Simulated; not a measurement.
A plane-wave DFT run (scalar-relativistic PAW potentials unless the input names others): input and command.

```yaml
crystal:
  lattice:
    - [0.0, 2.3171388429, 2.3171388429]
    - [2.3171388429, 0.0, 2.3171388429]
    - [2.3171388429, 2.3171388429, 0.0]
  atoms:
    - { symbol: Hf, position: [0.0, 0.0, 0.0] }
    - { symbol: C, position: [0.5, 0.5, 0.5] }
basis:
  ecutwfc: 420
kpoints:
  mp_grid: { grid: [16, 16, 16] }
hamiltonian:
  xc: pbe
scf:
  max_iter: 100
output:
  forces: true
  eigenvalues: true
  stress: true
relax:
  adjacent_minimum: "off"
  f_tol: 0.005
  max_steps: 80
  cell: { stress_tol: 0.05 }
```

```bash
dft run input.yaml --threads 1 --pin off --max-ram 2560MiB --backend cpu --events-out ev --progress --plain --runs-dir out
```

Question: What is wrong with this input?

Answer: The program refuses it, because of no occupation method (scf.occupations: {"method": "gaussian", "width": 0.1} → not typed). With the sound run's settings it is accepted.

Abridged log:
```
Error: YAML parse error: `scf.occupations.method` is required: fixed only where the cell keeps a band gap throughout the run, explicit beside scf.occupations.values (under evaluate: without them), else a smearing such as fermi_dirac (scf.occupations.width is optional; its entry in the input reference gives the default)
```